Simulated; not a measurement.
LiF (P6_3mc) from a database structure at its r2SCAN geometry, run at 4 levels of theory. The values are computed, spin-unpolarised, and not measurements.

The r2SCAN input:
```yaml
crystal:
  lattice:
    - [3.0810519536, 0.0, 0.0]
    - [-1.5405259768, 2.6682692622, 0.0]
    - [0.0, 0.0, 4.7852337566]
  atoms:
    - { symbol: Li, position: [0.3333333333, 0.6666666667, 0.3824388611] }
    - { symbol: Li, position: [0.6666666667, 0.3333333333, 0.8824388611] }
    - { symbol: F, position: [0.3333333333, 0.6666666667, 0.9925591389] }
    - { symbol: F, position: [0.6666666667, 0.3333333333, 0.4925591389] }
kpoints:
  mp_grid: { grid: [12, 12, 6] }
  band_path:
    path:
      - [0.0, 0.0, 0.0]
      - [0.5, 0.0, 0.0]
      - [0.3333333333, 0.3333333333, 0.0]
      - [0.0, 0.0, 0.5]
      - [0.5, 0.0, 0.5]
      - [0.3333333333, 0.3333333333, 0.5]
    npoints: 1
hamiltonian:
  xc: r2scan
scf:
  occupations: { method: fixed }
  n_extra_bands: 5
output:
  forces: true
  stress: true
  eigenvalues: true
```

Main results, then, where recorded, the levels near the gap in eV from the Fermi energy (columns number the bands from 0), one row a point of the path (Γ, M, K, A, L, H):
```
Crystal: 4 atoms, lattice volume = 39.340 Å³
Symmetry: 12 space group operations
Space group: P63mc (ITA 186)
```
```
Basis set: ecut = 500 eV, 977 PW (Γ)
k-points: 76 of 864 (time reversal used)
SCF converged after 6 iterations
Free energy (F): -2036.535020 eV
Fermi energy:    -1.364771 eV
--- Forces (eV/Å), atoms counted from 1 ---
  atom   1  Li      0.00000      0.00000    -0.00022
  atom   2  Li      0.00000      0.00000    -0.00022
  atom   3  F       0.00000      0.00000      0.00032
  atom   4  F       0.00000      0.00000      0.00032
--- Stress (GPa, compression-positive) ---
        0.037311       0.000000       0.000000
        0.000000       0.037311       0.000000
        0.000000       0.000000       0.032879
  P = ⅓ Tr σ = 0.0358 GPa (0.358 kbar)
```
```tsv
band_5	band_6	band_7	band_8	band_9	band_10	band_11	band_12
-0.514	-0.514	-0.186	-0.186	0.000	8.583	13.110	16.376
-1.266	-1.073	-1.044	-0.552	-0.407	12.062	13.214	15.857
-1.184	-1.184	-1.023	-0.646	-0.646	12.868	14.249	15.505
-1.158	-0.351	-0.351	-0.351	-0.351	10.355	10.355	18.947
-1.816	-0.735	-0.735	-0.569	-0.569	12.083	12.083	16.010
-1.582	-1.367	-1.367	-0.373	-0.373	13.373	13.373	14.596
```

r2SCAN gives a direct gap of 8.58 eV at Γ.

r2SCANh. Against the first input these blocks differ (the band path and keys that only write files left aside):
```yaml
kpoints:
  mp_grid: { grid: [6, 6, 4] }
hamiltonian:
  xc: r2scanh
```

```
Basis set: ecut = 500 eV, 977 PW (Γ)
k-points: 21 of 144 (time reversal used)
hybrid outer 1: dexx = +2.469e-4 eV, tail = 1.65e-7 eV
hybrid outer 2: dexx = +1.266e-9 eV, tail = 3.15e-9 eV, Δε = 5.25e-5 eV, ΔF = 1.28e-4 eV/Å
hybrid SCF converged: 2 outer / 9 inner (+2 warm-up)
Free energy (F): -2036.195528 eV
Fermi energy:    -2.140859 eV
--- Forces (eV/Å), atoms counted from 1 ---
  atom   1  Li      0.00000      0.00000    -0.00230
  atom   2  Li      0.00000      0.00000    -0.00230
  atom   3  F       0.00000      0.00000      0.00238
  atom   4  F       0.00000      0.00000      0.00238
--- Stress (GPa, compression-positive) ---
       -0.450835       0.000000       0.000000
        0.000000      -0.450835       0.000000
        0.000000       0.000000      -0.423323
  P = ⅓ Tr σ = -0.4417 GPa (-4.417 kbar)
```
```tsv
band_5	band_6	band_7	band_8	band_9	band_10	band_11	band_12
-0.527	-0.527	-0.190	-0.190	0.000	9.637	14.218	17.495
-1.296	-1.099	-1.067	-0.565	-0.417	13.147	14.296	16.955
-1.208	-1.208	-1.045	-0.666	-0.666	13.960	15.303	16.634
-1.177	-0.359	-0.359	-0.359	-0.359	11.430	11.430	20.067
-1.855	-0.751	-0.751	-0.583	-0.583	13.159	13.159	17.135
-1.611	-1.401	-1.401	-0.383	-0.383	14.456	14.456	15.708
```

r2SCANh gives a direct gap of 9.64 eV at Γ. The mean stress, -0.4 GPa, is small, and the program warns that its thresholds are loose for a hybrid's stress.

HSE06. Against the first input these blocks differ (the band path and keys that only write files left aside):
```yaml
kpoints:
  mp_grid: { grid: [6, 6, 4] }
hamiltonian:
  xc: hse06
```

```
Basis set: ecut = 420 eV, 759 PW (Γ)
k-points: 21 of 144 (time reversal used)
Exchange kernel: α = 0.2500, screened, ω = 0.2079 Å⁻¹, Wigner–Seitz truncation, v(0) = 1042.7580 eV·Å³, q-mesh 6×6×4
hybrid outer 1: dexx = +4.971e-3 eV, tail = 7.50e-6 eV
hybrid outer 2: dexx = +1.484e-7 eV, tail = 3.09e-9 eV, Δε = 1.23e-3 eV, ΔF = 7.14e-4 eV/Å
hybrid SCF converged: 2 outer / 11 inner (+2 warm-up)
Free energy (F): -2032.235995 eV
Fermi energy:    -2.445145 eV
--- Forces (eV/Å), atoms counted from 1 ---
  atom   1  Li      0.00000      0.00000    -0.00411
  atom   2  Li      0.00000      0.00000    -0.00411
  atom   3  F       0.00000      0.00000      0.00423
  atom   4  F       0.00000      0.00000      0.00423
--- Stress (GPa, compression-positive) ---
        0.783791       0.000000       0.000000
        0.000000       0.783791       0.000000
        0.000000       0.000000       0.984664
  P = ⅓ Tr σ = 0.8507 GPa (8.507 kbar)
```
```tsv
band_5	band_6	band_7	band_8	band_9	band_10	band_11	band_12
-0.543	-0.543	-0.193	-0.193	0.000	10.026	14.532	17.807
-1.326	-1.126	-1.096	-0.580	-0.430	13.529	14.609	17.267
-1.237	-1.237	-1.070	-0.687	-0.687	14.360	15.673	16.881
-1.196	-0.369	-0.369	-0.369	-0.369	11.798	11.798	20.240
-1.893	-0.773	-0.773	-0.599	-0.599	13.497	13.497	17.413
-1.642	-1.436	-1.436	-0.396	-0.396	14.844	14.844	15.936
```

The HSE06 gap is direct at Γ: 10.03 eV. The mean pressure is +0.9 GPa (compression positive), so HSE06 would enlarge the cell's volume. (The program warns that its thresholds are loose for a hybrid's stress.)

Task: Another run on the same cell gave
```
Basis set: ecut = 420 eV, 759 PW (Γ)
k-points: 21 of 144 (time reversal used)
hybrid outer 1: dexx = +6.243e-3 eV, tail = 1.02e-5 eV
hybrid outer 2: dexx = +2.007e-7 eV, tail = 3.96e-9 eV, Δε = 1.41e-3 eV, ΔF = 5.63e-4 eV/Å
hybrid SCF converged: 2 outer / 10 inner (+2 warm-up)
Free energy (F): -2032.512452 eV
Fermi energy:    -2.859272 eV
--- Forces (eV/Å), atoms counted from 1 ---
  atom   1  Li      0.00000      0.00000    -0.00386
  atom   2  Li      0.00000      0.00000    -0.00386
  atom   3  F       0.00000      0.00000      0.00378
  atom   4  F       0.00000      0.00000      0.00378
--- Stress (GPa, compression-positive) ---
        0.780770       0.000000       0.000000
        0.000000       0.780770       0.000000
        0.000000       0.000000       0.959561
  P = ⅓ Tr σ = 0.8404 GPa (8.404 kbar)
```
```tsv
band_5	band_6	band_7	band_8	band_9	band_10	band_11	band_12
-0.547	-0.547	-0.194	-0.194	0.000	10.794	15.317	18.593
-1.336	-1.135	-1.103	-0.586	-0.433	14.309	15.387	18.046
-1.246	-1.246	-1.077	-0.693	-0.693	15.141	16.442	17.669
-1.206	-0.371	-0.371	-0.371	-0.371	12.575	12.575	21.029
-1.907	-0.778	-0.778	-0.603	-0.603	14.274	14.274	18.198
-1.653	-1.447	-1.447	-0.399	-0.399	15.622	15.622	16.722
```
Which level of theory and mesh gave it?

Result: It is PBE0, judged by the exchange loop and the size of the gap (a near hybrid could fit too), on 6×6×4; the blocks that differ from the first input, but for the band path:
```yaml
kpoints:
  mp_grid: { grid: [6, 6, 4] }
hamiltonian:
  xc: pbe0
```
PBE0 gives a direct gap of 10.79 eV at Γ. The mean pressure is +0.8 GPa (compression positive), so PBE0 would enlarge the cell's volume. The stress of a hybrid is loosely converged here.

Small level splittings and stresses of the hybrids carry the error of their coarser meshes.

Totals of different functionals can't be compared.

The meshes of the hybrids are coarse, so their gaps aren't converged to the digits shown.

Wall time of the runs with 4 atoms in the input: PBE band structure, 2.9 s; r2SCAN single point, 4.2 s; PBE relaxation, 14 s; r2SCAN relaxation, 16 s; PBE0 single point, 23 s; HSE06 single point, 24 s; r2SCANh single point, 30 s. They ran on 2 threads of Arm Neoverse V2. Launch command: `dft run input.yaml --threads 2 --pin off --max-ram 2211MiB --backend cpu --events-out ev --progress --plain --runs-dir out`. This isn't a like-for-like benchmark. The hosts were shared, so the times are rough. The program was a development build.
